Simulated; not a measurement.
# Field gradients of Ta₂O₅ from run to run

Cell of run 1: a structure deposited in the COD, atoms as given.

Space group Pccm (No. 49); a = 3.6770, b = 6.2170, c = 7.7940 Å.

| site | Wyckoff | site symmetry | x | y | z |
| --- | --- | --- | --- | --- | --- |
| Ta1 | 2b | ..2/m | 0.5000 | 0.5000 | 0.5000 |
| Ta3 | 2a | ..2/m | 0.0000 | 0.0000 | 0.5000 |
| O5 | 4q | ..m | 0.9980 | 0.6810 | 0.5000 |
| O9 | 2h | 222 | 0.5000 | 0.5000 | 0.7500 |
| O11 | 2d | ..2/m | 0.5000 | 0.0000 | 0.5000 |
| O13 | 2e | 222 | 0.0000 | 0.0000 | 0.7500 |

One atom of each set is listed.

Relaxed positions (PBE, cell held):

Ta1 (0.5000, 0.5000, 0.5000)
Ta3 (0.0000, 0.0000, 0.5000)
O5 (0.9986, 0.6780, 0.5000)
O9 (0.5000, 0.5000, 0.7500)
O11 (0.5000, 0.0000, 0.5000)
O13 (0.0000, 0.0000, 0.7500)

All runs are DFT with the program (plane waves and PAW, scalar-relativistic unless spin–orbit coupling is named, Γ-centred meshes, Fermi–Dirac smearing where given) in this cell.

Run 1: PBE, gradients read without the response of the cores, atoms as given; 420 eV, 6×4×3 k-points, smearing 0.02 eV.
Run 2: PBE, gradients read without the response of the cores, atoms relaxed; 420 eV, 6×4×3 k-points, smearing 0.02 eV.
Run 3: r2SCAN, gradients read without the response of the cores, at the relaxed atoms; 500 eV, 6×4×3 k-points, smearing 0.02 eV.
Run 4: PBE with spin–orbit coupling, gradients read without the response of the cores, at the relaxed atoms; 420 eV, 6×4×3 k-points, smearing 0.02 eV.

```tsv
run	Ta1 V_zz (η)	Ta3 V_zz (η)	O5 V_zz (η)	O9 V_zz (η)
1	63.0 (0.86)	-44.3 (0.80)	6.47 (0.55)	-2.65 (0.72)
2	?	?	?	?
3	63.8 (0.78)	-46.2 (0.87)	6.81 (0.52)	-3.10 (0.57)
4	64.6 (0.79)	-46.7 (0.90)	6.44 (0.56)	-2.81 (0.64)
```

V_zz in 10²¹ V/m²; 4 of the 6 sets of like atoms are followed.

**Question.** Estimate the row of run 2.

**Answer.** Ta1: 63.9 (0.80); Ta3: -46.5 (0.90); O5: 6.44 (0.54); O9: -2.76 (0.71). It lies nearest to run 4, from whose tensors on these sites it differs by 0.71 at most (largest principal value of the difference, on Ta1). Taken one at a time, the positions of the atoms (as given or relaxed) move the tensors on these sites by up to 4.11 (largest principal value of the change, on Ta3), the functional (r2SCAN with its higher cutoff) by 0.96 (Ta3), spin–orbit coupling by 0.71 (Ta1).

This high-symmetry form of Ta2O5 is unstable when cold, to bending of the straight metal–oxygen–metal chains of this idealised model. The symmetry of the cell holds that distortion back, wholly or in part, and it would change the field gradients, the more the larger the distortion. In runs 1, 2, 4 the gap is small for the k-mesh or the smearing, and small gradients can still move by 0.1 × 10²¹ V/m² or more. In run 1 the atoms aren't at the calculated equilibrium (largest force 0.86 eV/Å). The cell isn't the equilibrium one in runs 1, 2, 3, 4 (calculated pressure 9, 8, 2, 8 GPa, with larger principal stresses), and the entry's cell may itself be off.

Time and hardware: 4 timed runs behind this (inputs of 14 atoms) took 16 s to 2.8 min of wall time each, on one thread of Intel Xeon Platinum 8488C (Sapphire Rapids). Launch command: `dft run input.yaml --threads 1 --pin off --max-ram 3072MiB --backend cpu --events-out ev --progress --plain --runs-dir out`. The hosts were shared, and the program was a development build.
